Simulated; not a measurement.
# Te2Rh: how well frozen cores do

Aim: solve Te2Rh at one geometry with LAPW, all electrons, frozen-core PAW and datasets made for this crystal, and see where they agree.

Method: DFT r²SCAN, scalar-relativistic.

## (1) The starting structure

Symmetry: P-3m1, No. 164, trigonal system. Conventional cell: a = 3.938 Å, b = 3.938 Å, c = 5.513 Å, α = 90.00°, β = 90.00°, γ = 120.00°. Te (site symmetry 3m) has 3 Rh at 2.65 Å as nearest neighbours. Rh (site symmetry -3m) has 6 Te at 2.65 Å as nearest neighbours.

Coordinates:

```
CELL_PARAMETERS angstrom
3.93764 0.00000 0.00000
-1.96882 3.41010 0.00000
0.00000 0.00000 5.51256
ATOMIC_POSITIONS crystal
Te 0.33333 0.66667 0.24868
Te 0.66667 0.33333 0.75132
Rh 0.00000 0.00000 0.00000
```

Structure from a Materials Project entry, not relaxed further.

Atoms are numbered in the order of the input: Te1, Te2, Rh3.

## (2) LAPW, all electrons

Contents of input.yaml:

```yaml
crystal:
  lattice:
    - [3.9376398383, 0.0, 0.0]
    - [-1.9688199192, 3.4100961309, 0.0]
    - [0.0, 0.0, 5.51256455]
  atoms:
    - { symbol: Te, position: [0.3333333333, 0.6666666667, 0.24867616] }
    - { symbol: Te, position: [0.6666666667, 0.3333333333, 0.75132384] }
    - { symbol: Rh, position: [0.0, 0.0, 0.0] }
kpoints:
  mp_grid: { grid: [11, 11, 7] }
  band_path:
    path:
      - [0.0, 0.0, 0.0]
      - [0.5, 0.0, 0.0]
      - [0.3333333333, 0.3333333333, 0.0]
      - [0.0, 0.0, 0.0]
      - [0.0, 0.0, 0.5]
      - [0.5, 0.0, 0.5]
      - [0.3333333333, 0.3333333333, 0.5]
      - [0.0, 0.0, 0.5]
      - [0.5, 0.0, 0.5]
    npoints: 14
scf:
  occupations: { method: fermi_dirac, width: 0.05 }
hamiltonian:
  xc: r2scan
  pseudopotentials: { kind: all_electron, lapw: { basis_error: 0.0005 } }
output:
  forces: true
  stress: true
  eigenvalues: true
  populations: true
  dos: { projected: true, de: 0.2, e_range: [-14, 8] }
```

Launch:

```
dft run input.yaml --threads 1 --pin off --max-ram 4096MiB --backend cpu --events-out ev --progress --plain --runs-dir out
```

## (3) Frozen-core PAW

Changes to input.yaml since step 2:

```diff
@@ -27,3 +27,3 @@
   xc: r2scan
-  pseudopotentials: { kind: all_electron, lapw: { basis_error: 0.0005 } }
+  pseudopotentials: { kind: paw }
 output:
@@ -32,3 +32,9 @@
   eigenvalues: true
+  efg: { contact_densities: true }
   populations: true
+  bader: true
   dos: { projected: true, de: 0.2, e_range: [-14, 8] }
+  write_density: true
+  write_potential: true
+  elf: true
+  volumetric_format: npy
```

## (4) Datasets made for this crystal

Changes to input.yaml since step 3:

```diff
@@ -22,3 +22,3 @@
       - [0.5, 0.0, 0.5]
-    npoints: 14
+    npoints: 8
 scf:
@@ -27,3 +27,3 @@
   xc: r2scan
-  pseudopotentials: { kind: paw }
+  pseudopotentials: { kind: all_electron, datasets: crystal }
 output:
@@ -33,8 +33 @@
   efg: { contact_densities: true }
-  populations: true
-  bader: true
-  dos: { projected: true, de: 0.2, e_range: [-14, 8] }
-  write_density: true
-  write_potential: true
-  elf: true
-  volumetric_format: npy
```

(Steps that only read results are left out.)

What does the calculation give? Wanted: pressure; gap; largest force; Bader charges; highest ELF.

As calculated:

| quantity | value |
| --- | --- |
| pressure | LAPW 0.01, PAW 0.01, crystal datasets 0.02 GPa |
| gap (LAPW) | none |
| largest force | LAPW 0.009, PAW 0.008, crystal datasets 0.009 eV/Å |
| Bader charges (PAW) | Te1 +0.11, Rh3 -0.21 e |
| highest ELF (PAW) | 0.71, 1.39 Å from Te |

**Reading.** The pressure is within half a GPa of zero, so the volume is close to equilibrium at this level. The count of 75 electrons in bands leaves a band partly filled, so there is no gap. Within 0.3 eV of the Fermi level the largest projected share is Te 5p (72 %). The projection holds only the free atom's occupied shells (Te 5s, Te 5p, Rh 5s, Rh 4d in this range). The field gradient at Te1, the largest by crystal datasets, is 2.44 by PAW and 2.65 by crystal datasets (10²¹ V/m²); frozen cores can miss part of the core's response. Spin–orbit coupling is left out, which moves gradients at and beside heavy atoms by some per cent and at worst by a factor of two. In pressure, PAW differs from LAPW by less than 0.01 GPa. The price, with the outputs that each input asks for: 61 s for LAPW against 34 s for PAW, about 1.8 to one. Spin-orbit coupling is left out, though the cell holds Te; in elements this heavy it can shift bands and gaps by tenths of an eV.

Timing: 3 timed runs behind this (inputs of 3 atoms) took 34 to 61 s of wall time each, on one thread (processor not recorded). The program was a development build.
